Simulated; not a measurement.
TiS$_{2}$, DFT, PBE, PAW with the program's default frozen-core files, scalar-relativistic, run on 1 thread of Arm Neoverse V1 on a shared host.

The cell is COD entry 1537865, as deposited and not checked against the literature; nothing was relaxed. It is an old determination, and later ones may differ. The listed cell was then made from it by scaling, straining or moving an atom.

Command: `dft run input.yaml --threads 1 --pin off --max-ram 6144MiB --backend cpu --events-out ev --progress --plain --runs-dir out`

```yaml
crystal:
  lattice:
    - [3.4120005726, 0.0341200057, 0.0341200057]
    - [-1.6764514946, 2.9378191707, 0.0124887889]
    - [0.05695, 0.05695, 5.695]
  atoms:
    - { symbol: Ti, position: [0.0, 0.0, 0.0] }
    - { symbol: S, position: [0.3333333333, 0.6666666667, 0.25] }
    - { symbol: S, position: [0.6666666667, 0.3333333333, 0.75] }
kpoints:
  mp_grid: { grid: [14, 14, 7] }
scf:
  occupations: { method: fermi_dirac, width: 0.05 }
hamiltonian:
  xc: pbe
  pseudopotentials: { kind: paw }
output:
  forces: true
  stress: true
  eigenvalues: true
  efg: { contact_densities: true }
```

Problem. How large is the problem that the program sets up?

Solution. 688 irreducible k-points, 1115 plane waves at Γ, 16 bands.

Problem. Estimate the wall time and the peak memory.

Solution. 32 s of wall time for 6 SCF iterations, with a peak of 0.77 GiB. Times on shared machines scatter by tens of per cent.

Problem. And the same cell and mesh by crystal-made all-electron datasets, asked for forces, stress, eigenvalues, efg, on the same hardware?

Solution. 110 s, peak memory 1.8 GiB.
